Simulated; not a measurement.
Set up this calculation, as the native input.

- Task: relaxation of cell and atoms
- Functional: PBEsol
- Dispersion: D4
- Potentials or basis: built-in PAW
- Cutoff: 420 eV (not typed: the program's choice for these potentials)
- k mesh: 8 × 8 × 8
- Occupations: fermi-dirac, width 0.05 eV
- Spin: no spin polarisation

Crystal: AlAs.

```
As Al
1.0
     0.00000    2.83040    2.83040
     2.83040    0.00000    2.83040
     2.83040    2.83040    0.00000
As Al
1 1
Direct
  0.75000 0.75000 0.75000
  0.00000 0.00000 0.00000
```

One way to write it, as run:

input.yaml

```yaml
crystal:
  lattice:
    - [0.0, 2.8304, 2.8304]
    - [2.8304, 0.0, 2.8304]
    - [2.8304, 2.8304, 0.0]
  atoms:
    - { symbol: As, position: [0.75, 0.75, 0.75] }
    - { symbol: Al, position: [0.0, 0.0, 0.0] }
hamiltonian:
  xc: pbesol
  pseudopotentials: { kind: paw }
  dispersion: d4
kpoints:
  mp_grid: { grid: [8, 8, 8] }
scf:
  occupations: { method: fermi_dirac, width: 0.05 }
output:
  forces: true
  stress: true
  write_density: true
  write_potential: true
  elf: true
  volumetric_format: npy
relax:
  f_tol: 0.01
  max_steps: 40
  cell: { stress_tol: 0.05 }
```

Potentials or basis: built-in PAW.

Launch:

```console
$ dft run input.yaml --threads 2 --pin off --max-ram 5632MiB --backend cpu --events-out ev --progress --plain --runs-dir out
```

Results of the run:

```
Relaxed volume                         : 22.45 Å³/atom
Relaxed cell                           : a = 3.990 Å, b = 3.990 Å, c = 3.990 Å, α = 60.00°, β = 60.00°, γ = 60.00°
Space group after relaxing (to 0.05 Å) : F-43m (No. 216)
Energy gained by relaxing              : 0.5 meV/atom
Ionic steps                            : 4
Pressure after relaxing                : 0.0 GPa
Band gap on the k mesh                 : 1.31 eV, indirect (least direct gap 2.04 eV)
```

Caveat: the plane-wave basis is chosen anew once the cell has moved, so the energies of steps on either side of that aren't comparable; the PAW data sets come from PBE, with cores solved anew for the run's functional, which leaves a small shift of forces and pressure.

Run time: 12 s on 2 threads of Intel(R) Xeon(R) Processor @ 2.50GHz (Skylake/Cascade Lake), on a shared host, peak memory 0.36 GiB.
